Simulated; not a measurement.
TiGe₂ at a changed volume — field gradients at the nuclei

The cell is a structure deposited in the COD, relaxed with PBE at fixed cell and then changed (volume scaled by 0.94, ions relaxed).

Space group Fddd:1 (No. 70); a = 4.9273, b = 8.4186, c = 8.6831 Å.

```csv
site,Wyckoff,site symmetry,x,y,z
Ti,8a,222,0.0000,0.0000,0.0000
Ge,16g,..2,0.5000,0.5000,0.6695
```

One atom of each set is listed; the run and its k-mesh use a cell of 6 atoms with edges of 6.05, 4.99, 4.88 Å.

Computed with an electronic-structure code: DFT, PBE, plane waves and PAW, scalar-relativistic, 420 eV cutoff, Γ-centred 12×12×12 k-points, Fermi–Dirac smearing 0.05 eV.

C_Q = eQV_zz/h, which is 24.18 MHz for Q = 1 b and V_zz = 10²¹ V/m²; η = (V_xx − V_yy)/V_zz.

⁴⁷Ti: I = 5/2, Q = 302.0 mb; Ge-73: I = 9/2, Q = -196.0 mb. Q values from Pyykkö, Mol. Phys. 116, 1328 (2018).

```
site  atoms                               first shell  V_zz (10²¹ V/m²)     η  C_Q (MHz)
  Ti      2                      10 Ge at 2.54–2.87 Å             -3.46  0.67      -25.3
  Ge      4  5 Ti at 2.54–2.87 Å, 9 Ge at 2.56–3.26 Å            -12.05  0.23       57.1
```

The run finds no gap above 0.1 eV (a metal, or nearly one), so the gradients can move by 10 % or more with the k-mesh. At this changed cell the PBE pressure is 12 GPa.

Run time: the run behind this (6 atoms in its input) took 2.2 min on one thread of Intel Xeon Platinum 8488C (Sapphire Rapids), with a peak memory of 1.3 GiB. Command: `dft run input.yaml --threads 1 --pin off --max-ram 3072MiB --backend cpu --events-out ev --progress --plain --runs-dir out`. The host was shared, and the program was a development build.
